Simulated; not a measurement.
Field gradients at the nuclei in MnRh2O4

The cell is a Materials Project structure (computed, not necessarily an observed phase), taken as it stands.

```
CELL_PARAMETERS angstrom
0.00000 4.30877 4.30877
4.30877 0.00000 4.30877
4.30877 4.30877 0.00000
ATOMIC_POSITIONS crystal
Mn 0.00000 0.00000 0.00000
Mn 0.25000 0.25000 0.25000
Rh 0.62500 0.62500 0.12500
Rh 0.62500 0.62500 0.62500
Rh 0.62500 0.12500 0.62500
Rh 0.12500 0.62500 0.62500
O 0.38684 0.83948 0.38684
O 0.38684 0.38684 0.38684
O 0.38684 0.38684 0.83948
O 0.86316 0.86316 0.41052
O 0.86316 0.41052 0.86316
O 0.83948 0.38684 0.38684
O 0.86316 0.86316 0.86316
O 0.41052 0.86316 0.86316
```

Sites (sets of like atoms) are named by element and the number of their first atom in this list.

The numbers come from a DFT calculation (PBE+U (U = 3.9 eV on Mn d), plane waves and PAW (field gradients read without the response of the frozen cores, which leaves them typically 4 to 6 % off), scalar-relativistic, collinear spin, 420 eV cutoff, Γ-centred 5×5×5 k-points, Fermi–Dirac smearing 0.02 eV). Start moments as typed (μB): 5 -5 0 0 0 0 0 0 0 0 0 0 0 0 by atom.

Conventions: |V_zz| ≥ |V_yy| ≥ |V_xx|, η = (V_xx − V_yy)/V_zz, C_Q = eQV_zz/h.

Mn-55: I = 5/2, Q = 330.0 mb; O-17: I = 5/2, Q = -25.58 mb. Q values from Pyykkö, Mol. Phys. 116, 1328 (2018).

| site | atoms (order as listed) | first shell | V_xx, V_yy, V_zz (10²¹ V/m²) | η | C_Q (MHz) |
| --- | --- | --- | --- | --- | --- |
| Mn | 1, 2 | 4 O at 2.04 Å | 0.00, 0.00, 0.00 | – | 0 |
| Rh | 3, 4, 5, 6 | 6 O at 2.06 Å | 1.31, 1.31, -2.62 | 0.00 | – |
| O | 7, 8, 9, 10, 11, 12, … | 1 Mn at 2.04 Å, 3 Rh at 2.06 Å | 0.58, 0.58, -1.15 | 0.00 | 0.712 |

An axis of threefold or higher order runs through Rh and O, so V_zz lies along it and η is zero. Mn sits on a cubic site, where every gradient vanishes.

Rh has no stable isotope with a ground-state quadrupole moment in the table, so no C_Q is given.

At this cell the PBE+U pressure is 6 GPa, so with PBE+U the cell would grow if it were relaxed. The entry's cell may itself be off. The largest force is 0.3 eV/Å, so the atoms aren't at the calculated equilibrium and relaxing them would move these values. Without spin–orbit coupling (the program notes it for Rh) the gradients can shift by some per cent, and by up to a factor of two, as the program warns. The magnetic order is the one that the run reached from its start moments, not necessarily the measured one.

The run took 2.5 min of wall time (2.4 min of CPU time) and 0.7 GiB at its peak, on 1 thread of AMD EPYC (Zen 3) (x86_64; 62 cores open to the job, memory cap 3.0 GiB, no GPU), a shared host with a load of 1.0 a core.
